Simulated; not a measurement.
# SnAu: properties at the relaxed cell

The task here is to estimate one member of a computed series from the others.

The COD entry's cell or inner coordinates are ideal or old and differ from later refinements, so a difference from it is no clean test against experiment.

Computed with an electronic-structure code (DFT PBEsol, scalar-relativistic, plane waves, PAW, unless a step's input says otherwise).

1 further run of the same task is left out (set aside as unsound or not needed).

## The system as given

The structure is hexagonal, space group P6_3/mmc (No. 194). Conventional cell: a = 4.335 Å, b = 4.335 Å, c = 5.553 Å, α = 90.00°, β = 90.00°, γ = 120.00°. Sn (site symmetry -6m2) is surrounded by 6 Au at 2.86 Å. Au (site symmetry -3m) is surrounded by 2 Au at 2.78 Å and 6 Sn at 2.86 Å.

Structure file:

```xyz
4
Lattice="4.3351 0.0000 0.0000 -2.1676 3.7543 0.0000 0.0000 0.0000 5.5529" Properties=species:S:1:pos:R:3 pbc="T T T"
Sn    0.0000    2.5029    1.3882
Sn    2.1676    1.2514    4.1647
Au    0.0000    0.0000    0.0000
Au    0.0000    0.0000    2.7764
```

It is the result of an earlier relaxation at this level (volume 22.59 Å³/atom; gap on the mesh: none (metal)).

Set-up of the first run:

Contents of input.yaml:

```yaml
crystal:
  lattice:
    - [4.3351221915, 0.0, 0.0]
    - [-2.1675610958, 3.7543259463, 0.0]
    - [0.0, 0.0, 5.5528742665]
  atoms:
    - { symbol: Sn, position: [0.3333333333, 0.6666666667, 0.25] }
    - { symbol: Sn, position: [0.6666666667, 0.3333333333, 0.75] }
    - { symbol: Au, position: [0.0, 0.0, 0.0] }
    - { symbol: Au, position: [0.0, 0.0, 0.5] }
basis:
  ecutwfc: 420
kpoints:
  mp_grid: { grid: [12, 12, 8] }
  band_path:
    path:
      - [[0.0, 0.0, 0.0], [0.5, 0.0, 0.0], [0.33333333, 0.33333333, 0.0], [0.0, 0.0, 0.0], [0.0, 0.0, 0.5], [0.5, 0.0, 0.5], [0.33333333, 0.33333333, 0.5], [0.0, 0.0, 0.5]]
      - [[0.5, 0.0, 0.5], [0.5, 0.0, 0.0]]
      - [[0.33333333, 0.33333333, 0.5], [0.33333333, 0.33333333, 0.0]]
    npoints: 14
hamiltonian:
  xc: pbesol
scf:
  occupations: { method: gaussian, width: 0.1 }
  n_extra_bands: 10
output:
  forces: true
  stress: true
  eigenvalues: true
  populations: true
  dos: { projected: true, de: 0.02, nscf_kmesh: { grid: [18, 18, 12] } }
  bader: true
  write_density: true
  write_potential: true
  elf: true
  volumetric_format: npy
```

The run is started by

```sh
$ dft run input.yaml --threads 1 --pin off --max-ram 2560MiB --backend cpu --events-out ev --progress --plain --runs-dir out
```

Among the steps run: Static run: bands, density of states and charges; Point at V/V0 = 0.97; Volume × 1.03; Point at V/V0 = 0.94; The cell scaled to 1.06 of its volume.

One table of the session follows, with a row left open; its other results are not shown here.

It belongs to the step «Energy against volume». 

| volume (Å³/atom) | energy above the lowest point (meV/atom) | pressure (GPa) |
| --- | --- | --- |
| 21.238 | 25.2 | 6.40 |
| 21.916 | ? | ? |
| 22.594 | 0.0 | -0.04 |
| 23.272 | 5.3 | -2.45 |
| 23.950 | 20.0 | -4.47 |

Q: Estimate the row for volume (Å³/atom) = 21.916 from the others.

Worked estimate for «energy above the lowest point (meV/atom)». A straight line through the neighbours (21.238, 25.2) and (22.594, 0.0) gives 25.2 + (0.0 − 25.2) × (21.916 − 21.238) / (22.594 − 21.238) = 12.6; a parabola fitted to 3 rows on both sides gives 6.6.

The run gave: energy above the lowest point (meV/atom): 5.8; pressure (GPa): 2.87. In «energy above the lowest point (meV/atom)» the line misses by +6.8 and the parabola by +0.8.

Wall-clock times with 4 atoms in the input, where recorded: PBEsol fixed-volume relaxation (4 runs), 21 to 24 s each on one thread of Intel Xeon 6975P-C (Granite Rapids); PBEsol cell relaxation, 25 s on one thread of AMD EPYC 9R45 (Zen 5); PBEsol single point, 46 s on one thread of Intel Xeon 6975P-C (Granite Rapids). This isn't a like-for-like benchmark. The hosts were shared, so the times are rough. The program was a development build.
